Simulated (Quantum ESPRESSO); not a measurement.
Write the native input for Quantum ESPRESSO 7.5 that does the following.

| Property | Result |
| --- | --- |
| Task | single point |
| Functional | PBE |
| Potentials or basis | SSSP 1.3 efficiency PBE |
| Cutoff | 816 eV |
| Density cutoff | 6531 eV |
| k mesh | 10 × 10 × 7 |
| Occupations | fermi-dirac, width 0.05 eV |
| Spin | no spin polarisation |
| Mixing beta | 0.5 |
| Most SCF iterations | 120 |
| SCF threshold | 6e-10 Ry |

Crystal: WN2.

```xyz
3
Lattice="2.9164 0.0000 0.0000 -1.4582 2.5257 0.0000 0.0000 0.0000 3.9011" Properties=species:S:1:pos:R:3 pbc="T T T"
W     1.3959    0.8423    1.9452
N     0.0037   -0.0131    0.7233
N    -0.0049    0.0442    3.2133
```

The cell comes from a database or a generator and needn't be the stable form of this composition.

The cell isn't the ideal one: atoms moved at random, drawn with an rms of 0.05 Å.

One way to write it, as run:

pw.in

```
&CONTROL
  calculation = 'scf'
  prefix = 'pwscf'
  outdir = './tmp'
  pseudo_dir = './pseudo'
  tprnfor = .true.
  tstress = .true.
  disk_io = 'nowf'
/
&SYSTEM
  ibrav = 0
  nat = 3
  ntyp = 2
  ecutwfc = 60
  ecutrho = 480
  nbnd = 19
  occupations = 'smearing'
  smearing = 'fd'
  degauss = 0.00367493
/
&ELECTRONS
  conv_thr = 6d-10
  electron_maxstep = 120
  mixing_beta = 0.5
/
ATOMIC_SPECIES
W    183.8400 W_pbe_v1.2.uspp.F.UPF
N     14.0070 N.pbe-n-radius_5.UPF
CELL_PARAMETERS angstrom
   2.9164117219    0.0000000000    0.0000000000
  -1.4582058609    2.5256866390    0.0000000000
   0.0000000000    0.0000000000    3.9011087300
ATOMIC_POSITIONS crystal
W      0.6453770000    0.3334780000    0.4986270000
N     -0.0013090000   -0.0051730000    0.1854070000
N      0.0070770000    0.0174830000    0.8236930000
K_POINTS automatic
10 10 7 0 0 0
```

Potentials or basis: SSSP 1.3 efficiency PBE.

Command:

```sh
$ OMP_NUM_THREADS=1 pw.x -in pw.in > pw.out
```

It gave:

```yaml
Pressure: 4.4 GPa
Largest_force: 2.067 eV/Å
Band_gap_on_the_k_mesh: 1.19 eV, indirect (least direct gap 1.36 eV)
```

Caveat: spin-orbit coupling is left out, which moves the levels of the heavy elements; an odd mesh through Γ misses points on the zone boundary, where band edges often lie.

It took 3 min on 1 thread of Arm Neoverse V1 (shared host), peak memory 0.42 GiB.
